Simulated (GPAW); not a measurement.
The system is SrSnP.

```
CELL_PARAMETERS angstrom
4.38119 0.00000 0.00000
0.00000 4.38119 0.00000
0.00000 0.00000 8.98224
ATOMIC_POSITIONS crystal
Sn 0.00000 0.50000 0.05263
Sn 0.50000 0.00000 0.94737
Sr 0.50000 0.00000 0.33254
Sr 0.00000 0.50000 0.66746
P 0.50000 0.00000 0.67394
P 0.00000 0.50000 0.32606
```

The cell is a database's computed one.

| Item | Value |
| --- | --- |
| Program | GPAW 26.7.0 |
| Task | relaxation of cell and atoms |
| Functional | LDA |
| Potentials or basis | the program's PAW data sets (release 1.2.1) made for this functional |
| Cutoff | 600 eV |
| Basis | pw |
| k mesh | 4 × 4 × 2 |
| Occupations | fermi-dirac, width 0.05 eV |
| Spin | no spin polarisation |

At the start: pressure -2.9 GPa; volume 28.74 Å³/atom.

Question: How do energy, volume and symmetry change on relaxing?

Answer: Over 10 steps the energy falls by 18.2 meV/atom and the volume is 26.86 Å³/atom (-6.5 %); space group P4/nmm (No. 129, to 0.05 Å).

The path:
```csv
step,energy change (eV),largest force (eV/Å),pressure (GPa),volume (Å³)
1,0.0000,0.0653,-2.89,172.41
2,-0.0114,0.0664,-2.75,171.77
3,-0.1073,0.0477,0.36,160.22
4,-0.1086,0.0365,0.00,161.30
5,-0.1086,0.0267,0.01,161.25
6,-0.1088,0.0195,-0.01,161.19
7,-0.1088,0.0211,-0.01,161.19
8,-0.1089,0.0224,-0.02,161.18
9,-0.1089,0.0128,-0.01,161.17
10,-0.1090,0.0040,0.00,161.17
```

Final structure:
```cif
data_structure
_symmetry_space_group_name_H-M 'P 1'
_symmetry_Int_Tables_number 1
_cell_length_a 4.2763
_cell_length_b 4.2763
_cell_length_c 8.8135
_cell_angle_alpha 90.000
_cell_angle_beta 90.000
_cell_angle_gamma 90.000
_cell_volume 161.17
loop_
_atom_site_label
_atom_site_type_symbol
_atom_site_fract_x
_atom_site_fract_y
_atom_site_fract_z
_atom_site_occupancy
Sn1 Sn 0.00000 0.50000 0.05138 1
Sn2 Sn 0.50000 0.00000 0.94862 1
Sr1 Sr 0.50000 0.00000 0.33237 1
Sr2 Sr 0.00000 0.50000 0.66763 1
P1 P 0.50000 0.00000 0.67143 1
P2 P 0.00000 0.50000 0.32857 1
```

Caveat: the k mesh is coarse; the real-space grid changes only in steps as the cell moves.

The LDA cell relaxation behind this (6 atoms in its input) took 7.1 min on one thread of Arm Neoverse V2. The host was shared with other jobs, which can slow a run.
